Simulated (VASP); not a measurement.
Runs of VASP 6.6.1 on SrFeO3. The structure is cubic, space group Pm-3m (No. 221). The conventional cell has a = 3.829 Å, b = 3.829 Å, c = 3.829 Å, α = 90.00°, β = 90.00°, γ = 90.00°. Around Sr (site symmetry m-3m) lie 12 O at 2.71 Å. Around Fe (site symmetry m-3m) lie 6 O at 1.91 Å. O (site symmetry 4/mmm) has 2 Fe at 1.91 Å as nearest neighbours. The cell is a database's computed one.

```tsv
level	potentials or basis	further INCAR settings	pressure (GPa)	moment (μB)
LDA	VASP PAW LDA potentials, release 64 (Sr_sv, Fe, O)	ALGO = Fast; EDIFF = 1e-07	(a)	3.09
RPBE	VASP PAW PBE potentials, release 64 (Sr_sv, Fe, O)	ALGO = Fast; EDIFF = 1e-07	(b)	3.10
PBEsol	VASP PAW PBE potentials, release 64 (Sr_sv, Fe, O)	ALGO = Fast; EDIFF = 1e-07	-5.9	3.10
revPBE	VASP PAW PBE potentials, release 64 (Sr_sv, Fe, O)	ALGO = Fast; EDIFF = 1e-07	5.1	3.10
SCAN	VASP PAW PBE potentials, release 64 (Sr_sv, Fe, O)	ALGO = Normal; EDIFF = 1e-07	-1.0	3.77
```

Alike in all rows: task band structure; spin collinear, ferromagnetic start; cell as given; k mesh 5 × 5 × 5; cutoff (eV) 520; smearing fermi-dirac 0.05 eV.

Problem. Fill in the values left out.

Solution. (a) -12.0; (b) 6.4.

Caveats: a cell with one magnetic atom can't hold antiferromagnetic order, which such compounds often take; the PAW data sets were made with another functional, which shifts forces and pressure a little (some runs).

Runs at the PBE level aren't shown here.

Wall times with 5 atoms in the input: PBEsol band structure, 1.9 min; LDA band structure, 2 min; revPBE band structure, 2.7 min; RPBE band structure, 2.8 min; SCAN band structure, 7.2 min. They ran on one MPI rank of Intel Xeon Platinum 8559C (Emerald Rapids). Launch command: `mpirun -np 1 vasp_std > vasp.out`. This isn't a like-for-like benchmark. The hosts were shared with other jobs, which can slow a run.
